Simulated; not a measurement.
Crystal: ReSe2.

```xyz
12
Lattice="6.6065 0.0000 0.0000 -3.2505 5.8811 0.0000 -1.7332 -1.2021 6.3880" Properties=species:S:1:pos:R:3 pbc="T T T"
Re   -1.4743    3.4930    3.2304
Re    3.0970    1.1860    3.1576
Re    1.4531    3.4964    3.2342
Re    0.1697    1.1826    3.1537
Se   -3.2875    4.8131    1.8595
Se    4.9103   -0.1341    4.5284
Se   -3.3100    2.8169    4.9698
Se    4.9327    1.8621    1.4181
Se   -0.0416    2.8296    4.9647
Se    1.6643    1.8494    1.4232
Se    0.0158    4.8131    1.8595
Se    1.6070   -0.1341    4.5284
```

| Property | Result |
| --- | --- |
| Program | unnamed code |
| Task | relaxation of cell and atoms |
| Functional | revPBE |
| Dispersion | D4 |
| Potentials or basis | built-in PAW |
| Cutoff | 420 eV (not typed: the program's choice for these potentials) |
| k mesh | 5 × 5 × 4 |
| Occupations | fermi-dirac, width 0.05 eV |
| Spin | no spin polarisation |

At the start: volume 20.68 Å³/atom.

Problem. How do energy, volume and symmetry change on relaxing?

Solution. It ends after 16 steps and the volume is 19.63 Å³/atom (-5.1 %); space group P-1 (No. 2, to 0.05 Å).

The path:
```tsv
step	energy change (eV)	largest force (eV/Å)	volume (Å³)
1	0.0000	3.0432	248.19
2	-1.1209	0.9839	242.30
3	-1.2562	0.1686	239.93
4	-1.2745	0.1216	238.99
5	-1.2839	0.0659	238.52
6	-1.2861	0.0238	238.33
7	-1.2870	0.0252	237.91
8	-1.2878	0.0296	238.17
9	-1.2957	0.0890	238.03
10	-1.3059	0.0573	236.42
11	-1.3105	0.0281	236.23
12	-1.3113	0.1680	235.98
13	-1.3140	0.0062	235.55
14	-1.3146	0.0065	235.55
15	-1.3148	0.0040	235.52
16	-1.3148	0.0040	235.52
```

Final structure:
```
CELL_PARAMETERS angstrom
6.60954 -0.06668 0.04052
-3.31139 5.87642 -0.68928
-1.68267 -1.90396 6.30819
ATOMIC_POSITIONS crystal
Re 0.25451 0.68682 0.51206
Re 0.74549 0.31318 0.48794
Re 0.69892 0.71118 0.50395
Re 0.30108 0.28882 0.49605
Se 0.99089 0.81051 0.29508
Se 0.00911 0.18949 0.70492
Se 0.05195 0.72918 0.77721
Se 0.94805 0.27082 0.22279
Se 0.56085 0.69364 0.81222
Se 0.43915 0.30636 0.18778
Se 0.46791 0.83094 0.26554
Se 0.53209 0.16906 0.73446
```

Caveat: the plane-wave basis is chosen anew once the cell has moved, so the energies of steps on either side of that aren't comparable; the PAW data sets come from PBE, with cores solved anew for the run's functional, which leaves a small shift of forces and pressure.

Time and hardware: the revPBE+D4 cell relaxation behind this (12 atoms in its input) took 16 min (wall time) on 4 threads of Intel Xeon at 2.5 GHz (Skylake/Cascade Lake), with a peak memory of 1.5 GiB. The command was `dft run input.yaml --threads 4 --pin off --max-ram 11264MiB --backend cpu --events-out ev --progress --plain --runs-dir out`. The host was shared, and the program was a development build.
